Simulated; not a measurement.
# AlSb: a relaxation

Aim: for AlSb, find the bulk's equilibrium cell.

Method: DFT PBE+D3(BJ), scalar-relativistic, plane waves, PAW.

### Step 1. Starting point

The structure is cubic, space group F-43m (No. 216). Conventional cell: a = 6.126 Å, b = 6.126 Å, c = 6.126 Å, α = 90.00°, β = 90.00°, γ = 90.00°. Al (site symmetry -43m) has 4 Sb at 2.65 Å as nearest neighbours. Around Sb (site symmetry -43m) lie 4 Al at 2.65 Å.

Structure file:

```cif
data_structure
_symmetry_space_group_name_H-M 'P 1'
_symmetry_Int_Tables_number 1
_cell_length_a 4.3317
_cell_length_b 4.3317
_cell_length_c 4.3317
_cell_angle_alpha 60.000
_cell_angle_beta 60.000
_cell_angle_gamma 60.000
_cell_volume 57.47
loop_
_atom_site_label
_atom_site_type_symbol
_atom_site_fract_x
_atom_site_fract_y
_atom_site_fract_z
_atom_site_occupancy
Al1 Al 0.25000 0.25000 0.25000 1
Sb1 Sb 0.00000 0.00000 0.00000 1
```

The structure comes from the Crystallography Open Database.

### Step 2. Probe: one point at the start

Contents of input.yaml:

```yaml
crystal:
  lattice:
    - [0.0, 3.063, 3.063]
    - [3.063, 0.0, 3.063]
    - [3.063, 3.063, 0.0]
  atoms:
    - { symbol: Al, position: [0.25, 0.25, 0.25] }
    - { symbol: Sb, position: [0.0, 0.0, 0.0] }
basis:
  ecutwfc: 420
kpoints:
  mp_grid: { grid: [6, 6, 6] }
hamiltonian:
  xc: pbe
  dispersion: d3bj
scf:
  occupations: { method: gaussian, width: 0.1 }
output:
  forces: true
  stress: true
  eigenvalues: true
```

Launch:

```bash
dft run input.yaml --threads 4 --pin off --max-ram 12288MiB --backend cpu --events-out ev --progress --plain --runs-dir out
```

Standard output:

```text
[... 31 lines left out ...]
SCF 1 converged in 6 iterations: F = -7022.950874 eV  dr2 = 3.95e-9
SCF converged after 6 iterations
Free energy (F): -7022.950874 eV
Harris-Foulkes:  -7022.950874 eV  (|F-HF|=1.03e-8)
Internal energy: -7022.950874 eV  (E = F + TS)
E sigma→0 (E₀):  -7022.950874 eV
Fermi energy:    6.905811 eV
--- Per-component energies (eV) ---
  E_band       = -203.529664
  E_kinetic    = 230.223742
  E_local      = -1935.708515  (includes V_loc(G=0)·N_el)
  E_nonlocal   = 374.378304
  E_hartree    = 877.094335
  E_xc         = -177.656176
  E_vxc        = -124.605339  (∫ρ·V_xc dr)
  E_paw        = -5044.888565  (= ΣΔE_a)
  E_vpaw       = -502.006836  (= ΣTr[D̂ρ^β])
  E_aug_tail   = -0.000004  (compensation charges beyond the density's cutoff)
  E_ewald      = -1345.743905
  E_disp       = -0.650088  (pairwise vdW)
  E_smearing   = -0.000000  (= −TS)
  E_closure    = -0.000000  (closes the sum)
  Σ components = -7022.950874   (vs F -7022.950874, Δ=0.00e0)
--- Forces (eV/Å), atoms counted from 1 ---
  atom   1  Al    -0.00000000    -0.00000000     0.00000000
  atom   2  Sb     0.00000000    -0.00000000    -0.00000000
  max |Σ_I F_I| component: 2.20e-17 eV/Å
--- Stress (GPa, compression-positive) ---
        0.640976      -0.000000      -0.000000
       -0.000000       0.640976       0.000000
        0.000000       0.000000       0.640976
  P = ⅓ Tr σ = 0.6410 GPa (6.410 kbar)
--- Band table (eV; the first three rows and the last of 16) ---
  k-point 0: bands = ["-21.8760", "-21.8760", "-21.8760", "-21.8544", "-21.8544", "-4.4592", "6.3001", "6.3001", "6.3001", "7.9498", "9.4234", "9.4234", "9.4234"]
  k-point 1: bands = ["-21.8758", "-21.8752", "-21.8752", "-21.8543", "-21.8543", "-4.2049", "4.2149", "5.9949", "5.9949", "8.3572", "9.8738", "9.8738", "10.6913"]
  k-point 2: bands = ["-21.8753", "-21.8737", "-21.8737", "-21.8540", "-21.8540", "-3.5439", "1.9132", "5.5577", "5.5577", "7.8685", "10.1410", "10.1410", "12.9420"]
  k-point 15: bands = ["-21.8766", "-21.8717", "-21.8696", "-21.8555", "-21.8524", "-2.4260", "0.9398", "3.4209", "3.6578", "9.0520", "9.3970", "12.3375", "12.7113"]
```

Run time: 0.48 s. Hardware: 4 threads of Arm Neoverse V1, shared host; peak memory 0.31 GiB.

Read-out: pressure 0.6 GPa, largest force 0.00 eV/Å, gap on this mesh 1.21 eV. By this gap the next run takes a mesh of 8×8×8 and a smearing of 0.02 eV.

### Step 3. Relaxing cell and atoms

Changes to input.yaml since step 2:

```diff
@@ -11,3 +11,3 @@
 kpoints:
-  mp_grid: { grid: [6, 6, 6] }
+  mp_grid: { grid: [8, 8, 8] }
 hamiltonian:
@@ -16,3 +16,3 @@
 scf:
-  occupations: { method: gaussian, width: 0.1 }
+  occupations: { method: gaussian, width: 0.02 }
 output:
@@ -21 +21,10 @@
   eigenvalues: true
+  write_density: true
+  write_potential: true
+  elf: true
+  volumetric_format: npy
+relax:
+  adjacent_minimum: "off"
+  f_tol: 0.005
+  max_steps: 80
+  cell: { stress_tol: 0.05 }
```

Launch:

```bash
dft run input.yaml --threads 4 --pin off --max-ram 12288MiB --backend cpu --events-out ev --progress --plain --runs-dir out
```

Standard output:

```text
Warning: RAYON_NUM_THREADS=4 ignored (pool sized by the plan → 4); use --threads N
Engine: dft, aarch64-unknown-linux-gnu
Pseudopotentials: kind: paw
Pseudopotential: Al, paw, valence charge 3, recommended cutoff 420 eV (normal), Al.paw
Pseudopotential: Sb, paw, valence charge 15, recommended cutoff 420 eV (normal), Sb.paw
Functional definition: PBE
  parameter kappa = 0.804
  parameter beta = 0.06672455060314922
  exchange = pbe_x(kappa = kappa, mu = beta*pi^2/3)
  correlation = pbe_c(beta = beta)
Crystal: 2 atoms, lattice volume = 57.474 Å³
Basis set: ecut = 420 eV, 1139 PW (Γ), exchange–correlation on 60×60×60 points (8 copies of the dense FFT grid, shifted against one another)
Bands: 13, of which v1, the nominal top of the filled ones, is band 9 counted from 1 (8 counted from 0)
Symmetry: 24 space group operations
Space group: F-43m (ITA 216), of the structure as read, at distance tolerance 3.9e-5 Å
k-points: 29 of 512 (time reversal used)
Non-local potential: Al, projectors of the file, l = 0: 2, l = 1: 2, l = 2: 1
Non-local potential: Sb, projectors of the file, l = 0: 2, l = 1: 2, l = 2: 2, l = 3: 2
PAW form: soft (Blöchl's): semilocal exchange-correlation on the pseudo side does not see the compensation charge
PAW one-centre angular grid: Al, 110 points (default); XC on 64 Gauss nodes
PAW one-centre angular grid: Sb, 590 points (default); XC on 64 Gauss nodes
Initial density: superposition of atomic densities (neutral atoms: chi_scale 0, normalization atom), corrected by the library's trained network
Initial wavefunctions: pseudopotential atomic-orbital guess
Functional: x = pbe(κ = 0.804, μ = 0.2195149727645171), c = pbe(β = 0.06672455060314922)
SCF iter   1: F=—  HF=-7022.965263 eV  |F-HF|=—  |Δ(HF+E_count)|=         —  Δρ=1.72e-3  dr2=3.19e-3  ethr=1.77e-3  ⟨swp⟩=6.5  Hψ=2576  notcnv=0
preconditioner: auto → none  [insulator: Δε(μ)=1.202 eV  Ē_g=8.687 eV  σ=0.020 eV  W_gap=1.00  n_scr=14 (ndim 8)  ℏωp=13.9 eV  f_vac=0.014  D(μ)=0.00/eV (n_scr^D=0)  ε∞_Penn≈3.5]
SCF iter   2: F=—  HF=-7022.963976 eV  |F-HF|=—  |Δ(HF+E_count)|=   1.29e-3  Δρ=6.77e-4  dr2=3.27e-4  ethr=1.77e-5  ⟨swp⟩=2.6  Hψ=973  notcnv=0
SCF iter   3: F=—  HF=-7022.964076 eV  |F-HF|=—  |Δ(HF+E_count)|=   9.94e-5  Δρ=1.93e-4  dr2=2.31e-5  ethr=1.82e-6  ⟨swp⟩=3.0  Hψ=648  notcnv=0
SCF iter   4: F=—  HF=-7022.964075 eV  |F-HF|=—  |Δ(HF+E_count)|=   6.86e-7  Δρ=8.19e-5  dr2=4.80e-6  ethr=1.28e-7  ⟨swp⟩=2.0  Hψ=638  notcnv=0
iter 5 did not close the SCF: its close was put off for the readings that it lacked (scf_convergence_deferred on its scf_iter line)
SCF iter   5: F=-7022.964077 eV  HF=-7022.964077 eV  |F-HF|=1.50e-7  |Δ(HF+E_count)|=   2.16e-6  Δρ=1.23e-5  dr2=8.43e-8  ethr=2.67e-8  ⟨swp⟩=2.0  Hψ=493  notcnv=0
SCF iter   6: F=-7022.964077 eV  HF=-7022.964077 eV  |F-HF|=3.94e-9  |Δ(HF+E_count)|=   1.85e-7  Δρ=2.29e-6  dr2=2.04e-9  ethr=4.68e-10  ⟨swp⟩=6.1  Hψ=2119  notcnv=0
SCF 1 converged in 6 iterations: F = -7022.964077 eV  dr2 = 2.04e-9
relax step   1: F+E_penalty+E_count = -7022.96407744 eV  Δ(F+E_penalty+E_count) = +0.000e0 eV  max|allowed force component| = 1.203e-16 eV/Å  Δτ_max = 0.0000 Å  P = +0.626 GPa  Ω = 57.474 Å³  (6 SCF iters, dr2 threshold 1.00e-7 eV, accepted)
Crystal: 2 atoms, lattice volume = 58.419 Å³
Initial density: handed on by an earlier stage of this run
Initial wavefunctions: those handed on with the density
iter 1 solved again at ethr=2.05e-6 eV; its pass at ethr=3.10e-3 eV (dr2=3.69e-4 eV) is discarded
SCF iter   1: F=—  HF=-7022.964907 eV  |F-HF|=—  |Δ(HF+E_count)|=         —  Δρ=5.33e-4  dr2=2.32e-4  ethr=2.05e-6  ⟨swp⟩=3.0  Hψ=3096  notcnv=0
preconditioner: auto → none  [insulator: Δε(μ)=1.244 eV  Ē_g=8.622 eV  σ=0.020 eV  W_gap=1.00  n_scr=14 (ndim 8)  ℏωp=13.7 eV  f_vac=0.012  D(μ)=0.00/eV (n_scr^D=0)  ε∞_Penn≈3.5]
SCF iter   2: F=—  HF=-7022.964877 eV  |F-HF|=—  |Δ(HF+E_count)|=   2.94e-5  Δρ=2.41e-4  dr2=4.26e-5  ethr=1.29e-6  ⟨swp⟩=1.0  Hψ=377  notcnv=0
SCF iter   3: F=—  HF=-7022.964874 eV  |F-HF|=—  |Δ(HF+E_count)|=   2.79e-6  Δρ=3.62e-5  dr2=4.97e-7  ethr=2.36e-7  ⟨swp⟩=2.0  Hψ=493  notcnv=0
SCF iter   4: F=-7022.964875 eV  HF=-7022.964875 eV  |F-HF|=6.00e-9  |Δ(HF+E_count)|=   4.34e-7  Δρ=9.58e-6  dr2=7.07e-8  ethr=1.11e-9  ⟨swp⟩=11.1  Hψ=2974  notcnv=0
SCF 2 converged in 4 iterations: F = -7022.964875 eV  dr2 = 7.07e-8
relax step   2: F+E_penalty+E_count = -7022.96487482 eV  Δ(F+E_penalty+E_count) = -7.974e-4 eV  max|allowed force component| = 3.469e-17 eV/Å  Δτ_max = 0.0000 Å  P = -0.276 GPa  Ω = 58.419 Å³  energy of the carried Pulay correction = -1.976e-4 eV  (4 SCF iters, dr2 threshold 2.00e-7 eV, accepted)
Crystal: 2 atoms, lattice volume = 58.127 Å³
iter 1 solved again at ethr=1.66e-7 eV; its pass at ethr=3.10e-3 eV (dr2=2.99e-5 eV) is discarded
SCF iter   1: F=—  HF=-7022.965203 eV  |F-HF|=—  |Δ(HF+E_count)|=         —  Δρ=1.60e-4  dr2=2.05e-5  ethr=1.66e-7  ⟨swp⟩=2.9  Hψ=2784  notcnv=0
preconditioner: auto → none  [insulator: Δε(μ)=1.235 eV  Ē_g=8.645 eV  σ=0.020 eV  W_gap=1.00  n_scr=14 (ndim 8)  ℏωp=13.8 eV  f_vac=0.010  D(μ)=0.00/eV (n_scr^D=0)  ε∞_Penn≈3.5]
SCF iter   2: F=—  HF=-7022.965192 eV  |F-HF|=—  |Δ(HF+E_count)|=   1.10e-5  Δρ=7.19e-5  dr2=3.72e-6  ethr=1.14e-7  ⟨swp⟩=1.0  Hψ=377  notcnv=0
SCF iter   3: F=-7022.965192 eV  HF=-7022.965192 eV  |F-HF|=1.75e-8  |Δ(HF+E_count)|=   8.31e-8  Δρ=1.06e-5  dr2=4.34e-8  ethr=1.05e-9  ⟨swp⟩=8.2  Hψ=2784  notcnv=0
SCF 3 converged in 3 iterations: F = -7022.965192 eV  dr2 = 4.34e-8
relax step   3: F+E_penalty+E_count = -7022.96519229 eV  Δ(F+E_penalty+E_count) = -3.175e-4 eV  max|allowed force component| = 4.163e-17 eV/Å  Δτ_max = 0.0000 Å  P = -0.005 GPa  Ω = 58.127 Å³  energy of the carried Pulay correction = -1.368e-4 eV  (3 SCF iters, dr2 threshold 1.90e-7 eV, accepted)
Initial wavefunctions: pseudopotential atomic-orbital guess (no wavefunctions were taken with the density)
iter 1 solved again at ethr=8.16e-7 eV; its pass at ethr=3.10e-3 eV (dr2=1.47e-4 eV) is discarded
SCF iter   1: F=—  HF=-7022.965348 eV  |F-HF|=—  |Δ(HF+E_count)|=         —  Δρ=1.21e-5  dr2=3.95e-8  ethr=8.16e-7  ⟨swp⟩=3.0  Hψ=3512  notcnv=0
eigensolver tolerance schedule: the retry pair's looser diagonalisation over-reported the residual by 3717.93 of it (diagonalisation noise at 47.61 of the residual, at the tolerance the schedule requests for it); recorded, not acted on — ethr = c·dr2/N_el stays at c = 1.0e-1
preconditioner: auto → none  [insulator: Δε(μ)=1.234 eV  Ē_g=8.645 eV  σ=0.020 eV  W_gap=1.00  n_scr=14 (ndim 8)  ℏωp=13.8 eV  f_vac=0.010  D(μ)=0.00/eV (n_scr^D=0)  ε∞_Penn≈3.5]
SCF iter   2: F=—  HF=-7022.965342 eV  |F-HF|=—  |Δ(HF+E_count)|=   5.82e-6  Δρ=7.37e-6  dr2=2.22e-8  ethr=2.20e-10  ⟨swp⟩=2.9  Hψ=710  notcnv=0
SCF iter   3: F=—  HF=-7022.965342 eV  |F-HF|=—  |Δ(HF+E_count)|=   2.86e-8  Δρ=3.09e-6  dr2=3.20e-9  ethr=1.23e-10  ⟨swp⟩=3.0  Hψ=633  notcnv=0
SCF iter   4: F=—  HF=-7022.965342 eV  |F-HF|=—  |Δ(HF+E_count)|=   7.13e-9  Δρ=8.58e-7  dr2=4.63e-10  ethr=1.78e-11  ⟨swp⟩=3.0  Hψ=638  notcnv=0
SCF iter   5: F=—  HF=-7022.965342 eV  |F-HF|=—  |Δ(HF+E_count)|=  3.97e-10  Δρ=4.46e-7  dr2=2.23e-10  ethr=2.57e-12  ⟨swp⟩=3.0  Hψ=675  notcnv=0
SCF iter   6: F=-7022.965342 eV  HF=-7022.965342 eV  |F-HF|=7.28e-12  |Δ(HF+E_count)|=  6.28e-11  Δρ=1.25e-7  dr2=1.43e-11  ethr=1.00e-12  ⟨swp⟩=4.9  Hψ=1713  notcnv=0
SCF 4 converged in 6 iterations: F = -7022.965342 eV  dr2 = 1.43e-11
relax step   4: F+E_penalty+E_count = -7022.96534230 eV  Δ(F+E_penalty+E_count) = -1.500e-4 eV  max|allowed force component| = 4.048e-17 eV/Å  Δτ_max = 0.0000 Å  P = -0.004 GPa  Ω = 58.127 Å³  stress off target by 3.69e-3 GPa  SCF on the basis re-selected at this cell (its energy is not comparable with the rows above)  (6 SCF iters)
basis re-selected at this cell: Δ(F+E_penalty+E_count) = -1.500e-4 eV, ΔP = +0.001 GPa vs the last step (what re-selecting the basis moved, of the pressure what is left beyond the Pulay correction that the steps carried, after the strain that the cell walked since its last selection, with what the two solves' SCF thresholds leave and, on support functions, any second-order correction that the steps lacked; it is no measure of the basis error at this ecutwfc). This SCF's stress stands 3.69e-3 GPa from its target on what of the cell is left free (relax.cell.stress_tol is 5.00e-2 GPa) and its largest allowed force component is 4.05e-17 eV/Å (relax.f_tol is 5.00e-3 eV/Å): within both
SCF converged after 6 iterations
Free energy (F): -7022.965342 eV
Harris-Foulkes:  -7022.965342 eV  (|F-HF|=7.28e-12)
Internal energy: -7022.965342 eV  (E = F + TS)
E sigma→0 (E₀):  -7022.965342 eV
Fermi energy:    6.788494 eV
--- Per-component energies (eV) ---
  E_band       = -205.599003
  E_kinetic    = 229.852866
  E_local      = -1943.471845  (includes V_loc(G=0)·N_el)
  E_nonlocal   = 374.288843
  E_hartree    = 880.007058
  E_xc         = -177.511124
  E_vxc        = -124.409070  (∫ρ·V_xc dr)
  E_paw        = -5044.801236  (= ΣΔE_a)
  E_vpaw       = -501.873790  (= ΣTr[D̂ρ^β])
  E_aug_tail   = -0.000004  (compensation charges beyond the density's cutoff)
  E_ewald      = -1340.687934
  E_disp       = -0.641966  (pairwise vdW)
  E_smearing   = -0.000000  (= −TS)
  E_closure    = 0.000000  (closes the sum)
  Σ components = -7022.965342   (vs F -7022.965342, Δ=0.00e0)
--- Forces (eV/Å), atoms counted from 1 ---
  atom   1  Al    -0.00000000     0.00000000     0.00000000
  atom   2  Sb     0.00000000    -0.00000000    -0.00000000
  max |Σ_I F_I| component: 3.24e-17 eV/Å
--- Stress (GPa, compression-positive) ---
       -0.003694       0.000000       0.000000
        0.000000      -0.003694       0.000000
        0.000000       0.000000      -0.003694
  P = ⅓ Tr σ = -0.0037 GPa (-0.037 kbar)
--- Band table (eV; the first three rows and the last of 29) ---
  k-point 0: bands = ["-22.0025", "-22.0025", "-22.0025", "-21.9818", "-21.9818", "-4.5233", "6.1712", "6.1712", "6.1712", "7.7326", "9.2901", "9.2901", "9.2901"]
  k-point 1: bands = ["-22.0024", "-22.0021", "-22.0021", "-21.9818", "-21.9818", "-4.3807", "4.7348", "5.9847", "5.9847", "8.2495", "9.5752", "9.5752", "9.9445"]
  k-point 2: bands = ["-22.0020", "-22.0010", "-22.0010", "-21.9816", "-21.9816", "-3.9800", "2.8692", "5.6349", "5.6349", "7.9368", "9.9720", "9.9720", "11.7730"]
  k-point 28: bands = ["-22.0017", "-21.9999", "-21.9964", "-21.9825", "-21.9803", "-2.5217", "0.9158", "3.1408", "3.4543", "10.1342", "10.6066", "10.7453", "10.9875"]
--- Relaxed structure (3 steps of the walk, 3 accepted, 1 SCFs on fresh bases) ---
  F+E_penalty+E_count = -7022.96534230 eV   max|allowed force component| = 4.048e-17 eV/Å   (the final SCF, on the basis selected at the relaxed cell)
  cell:  # Å, volume = 58.1266 Å³
    - [1.8725492220891293e-33, 3.074551112999574, 3.074551112999574]
    - [3.074551112999574, 4.7896497109218544e-33, 3.074551112999574]
    - [3.074551112999574, 3.074551112999574, 5.46478650528052e-33]
  atoms:
    - { symbol: Al, position: [0.25, 0.25, 0.25] }
    - { symbol: Sb, position: [-1.7029253235549346e-33, 1.388539109975562e-33, 1.7134048640075802e-33] }
```

Wall time 2.9 s (4 threads of Arm Neoverse V1, shared host); peak memory 0.36 GiB.

The steps of the relaxation:

```csv
step,E - E(step 1) (eV/cell),largest force component (eV/Å),pressure (GPa),volume (Å³)
1,0.0000,0.0000,0.63,57.47
2,-0.0008,0.0000,-0.28,58.42
3,-0.0011,0.0000,0.00,58.13
4,-0.0013,0.0000,0.00,58.13
```

Step 1 is the start. Step 4 repeats the geometry before it on a plane-wave basis chosen anew for that cell, so its energy need not be comparable with the rows above.

Lengths and angles in the start's conventional setting:

|  | before | after | change |
| --- | --- | --- | --- |
| a (Å) | 6.126 | 6.149 | +0.4 % |
| b (Å) | 6.126 | 6.149 | +0.4 % |
| c (Å) | 6.126 | 6.149 | +0.4 % |
| volume (Å³/atom) | 28.74 | 29.06 | +1.1 % |
| shortest distance (Å) | 2.653 | 2.663 | +0.4 % |
| space group (0.01 Å) | F-43m | F-43m | same |

The run keeps the 24 symmetry operations of the start, so it could not have lowered the symmetry.

The maps below are laid out on this run's own conventional cell (a, b, c = 6.149, 6.149, 6.149 Å).

Density in the ac plane at y = 0.000 (fractional), which holds Sb.

Ten even steps from '0' (0.01 e/Å³) to '9' (23.17 e/Å³):
```
531000000000000000000013
110000000000000000000001
000000000000000000000000
000000000000000000000000
000000000000000000000000
000000000000000000000000
000000000000000000000000
000000000001110000000000
000000000013531000000000
000000000026962000000000
000000000013531000000000
000000000001110000000000
000000000000000000000000
000000000000000000000000
000000000000000000000000
000000000000000000000000
000000000000000000000000
110000000000000000000001
531000000000000000000013
962000000000000000000026
```
Columns run along a and rows up along c, over one cell in 24 and 20 even steps from the bottom left corner. Atoms in the plane (fractional): Sb at (0.00, 0.00), Sb at (0.50, 0.50).

ELF in the same plane.

Ten even steps from '0' (0.00) to '9' (0.64):
```
002468852000000025886420
224689842100000124898642
556899742111111124799865
789997543444444434579998
888765456788888765456788
444434579998789997543444
111124799865556899742111
000124898642224689842100
000025886420002468852000
000025886410001468852000
000025886420002468852000
000124898642224689842100
111124799865556899742111
444434579998789997543444
888765456788888765456788
789997543444444434579998
556899742111111124799865
224689842100000124898642
002468852000000025886420
001468852000000025886410
```
Columns run along a and rows up along c, over one cell in 24 and 20 even steps from the bottom left corner. Atoms in the plane (fractional): Sb at (0.00, 0.00), Sb at (0.50, 0.50).

Both are smooth fields of the valence electrons: close to the nuclei they are not physical.

Maxima of ELF outside the ion cores: 0.92 on the Al–Sb line, 1.0 Å from Al.

### Step 4. Outcome

| quantity | value |
| --- | --- |
| bulk: relaxed cell (conventional) | a = 6.149 Å, b = 6.149 Å, c = 6.149 Å, α = 90.00°, β = 90.00°, γ = 90.00° |
| bulk: space group (0.01 Å) | F-43m (No. 216) |
| bulk: volume | 29.06 Å³/atom |

In words: The bulk cell grew by 1.1 % in volume on relaxing. These runs have no spin-orbit coupling; with Sb it would split and shift bands.
